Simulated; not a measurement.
Cell and atoms are relaxed with the symmetry kept. Start:

Space group P4/mmm (No. 123). a = 2.779 Å, b = 2.779 Å, c = 3.560 Å, α = 90.00°, β = 90.00°, γ = 90.00°
```tsv
atom	site	symmetry	x	y	z
Mn	1a	4/mmm	0.0000	0.0000	0.0000
Rh	1d	4/mmm	0.5000	0.5000	0.5000
```

Computed with an electronic-structure code, DFT PBE, scalar-relativistic, plane waves, PAW.

Settings: cutoff 420 eV, Γ-centred mesh 16×16×12 on the computed 2-atom cell, Gaussian smearing of 0.10 eV; collinear spin from starting moments 3.55 0.16 μB.

Problem. What does it relax to?

Solution. The volume goes up by 0.20 Å³/atom to 13.94 Å³/atom, and the energy falls by 95.6 meV/atom. The cell ends with a moment of 4.09 μB (only this magnetic start was tried). Final structure:
Space group Pm-3m (No. 221). a = 3.032 Å, b = 3.032 Å, c = 3.032 Å, α = 90.00°, β = 90.00°, γ = 90.00°
```
atom site symmetry x y z
  Mn    1a m-3m  0.0000  0.0000  0.0000
  Rh    1b m-3m  0.5000  0.5000  0.5000
```

Only parallel moments were tried here.

A run of the PBE cell relaxation behind this (2 atoms in its input) took 2.6 min on one thread of Intel Xeon 6975P-C (Granite Rapids). The host was shared, so the time is rough. The program was a development build.
